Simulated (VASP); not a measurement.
A calculation with VASP 6.6.1 of InGaP2 (native input, structure from a POSCAR):

Contents of INCAR:

```
SYSTEM = InGaP2
ALGO     = Fast           ! electronic algorithm
EDIFF    = 1E-6           ! SCF threshold, eV
ENCUT    = 550            ! plane-wave cutoff, eV
GGA      = RP             ! functional
ISIF     = 2              ! what is computed and relaxed
ISMEAR   = 0              ! smearing method
LASPH    = .TRUE.         ! aspherical terms in the spheres
LCHARG   = .TRUE.         ! write CHGCAR
LELF     = .TRUE.         ! ELF
LREAL    = .FALSE.        ! projectors in reciprocal space
LVHAR    = .TRUE.       
LWAVE    = .FALSE.        ! write WAVECAR
NBANDS   = 26             ! bands
NELM     = 100            ! most SCF steps
PREC     = Accurate       ! precision mode
SIGMA    = 0.1            ! smearing width, eV
```

File KPOINTS:

```
k-points
0
G
  8 8 8
  0 0 0
```

File POSCAR:

```
InGaP2
1.0
    2.0273717651      1.1705036343      6.6343427726
   -2.0273717651      1.1705036343      6.6343427726
    0.0000000000     -2.3410072687      6.6343427726
In Ga P
1 1 2
Cartesian
    0.0000000000      0.0000000000      9.9465981109
    0.0000000000     -0.0000000001     19.8986695546
    0.0000000000      0.0000000000      7.3649564048
    0.0000000000     -0.0000000001     17.5231237067
```

Potentials or basis: VASP PAW PBE potentials, release 64 (In_d_GW, Ga_d_GW, P_GW).

Run with:

```console
$ cat potpaw_PBE.64/In_d_GW/POTCAR potpaw_PBE.64/Ga_d_GW/POTCAR potpaw_PBE.64/P_GW/POTCAR > POTCAR
$ mpirun -np 1 vasp_std > vasp.out
```

The cell comes from a database or a generator and needn't be the stable form of this composition.

Question: Write the same calculation in another form: ASE script, structure from a POSCAR.

Answer: As run:

Contents of run.py:

```python
from ase.calculators.vasp import Vasp
from ase.dft.bandgap import bandgap
from ase.io import read

atoms = read('POSCAR')
calc = Vasp(
    directory='calc',
    xc='rpbe',
    pp='PBE',
    setups='gw',
    prec='Accurate',
    encut=550,
    ediff=1e-06,
    ismear=0,
    sigma=0.1,
    lreal=False,
    lasph=True,
    nelm=80,
    algo='Normal',
    isif=2,
    lwave=False,
    lcharg=False,
    kpts=[8, 8, 8],
    gamma=True,
)
atoms.calc = calc

print('energy (eV):', atoms.get_potential_energy())
print('free energy (eV):', atoms.get_potential_energy(force_consistent=True))
print('forces (eV/A):')
print(atoms.get_forces())
print('stress (eV/A^3, Voigt):', atoms.get_stress())
print('Fermi level (eV):', calc.get_fermi_level())
gap, top, bottom = bandgap(calc)
print('band gap (eV):', gap, 'from (spin, k, band)', top, 'to', bottom)
```

POSCAR

```
InGaP2
1.0
    2.0273717651      1.1705036343      6.6343427726
   -2.0273717651      1.1705036343      6.6343427726
    0.0000000000     -2.3410072687      6.6343427726
In Ga P
1 1 2
Direct
    0.4997530000      0.4997530000      0.4997530000
    0.9997810000      0.9997810000      0.9997810000
    0.3700420000      0.3700420000      0.3700420000
    0.8804250000      0.8804250000      0.8804250000
```

Potentials or basis: VASP PAW PBE potentials, release 64 (In_d_GW, Ga_d_GW, P_GW).

Launch:

```console
$ python run.py
```

Both were run:

|  | native input, structure from a POSCAR | ASE script, structure from a POSCAR |
| --- | --- | --- |
| Pressure | 1.7 GPa | 1.6 GPa |
| Largest force | 0.079 eV/Å | 0.078 eV/Å |
| Band gap on the k mesh | 0.66 eV, direct | 0.66 eV, direct |

Keys that steer only the numerical path or the files written may differ.

Caveat: the PAW data sets were made with another functional, which shifts forces and pressure a little; spin-orbit coupling is left out, which moves the levels of the heavy elements.

Timing: of two timed runs behind this (RPBE single point; inputs of 4 atoms), the shorter took 8 min of wall time and the longer 29 min, on one MPI rank of AMD EPYC 7R43 (Zen 3). The hosts were shared with other jobs.
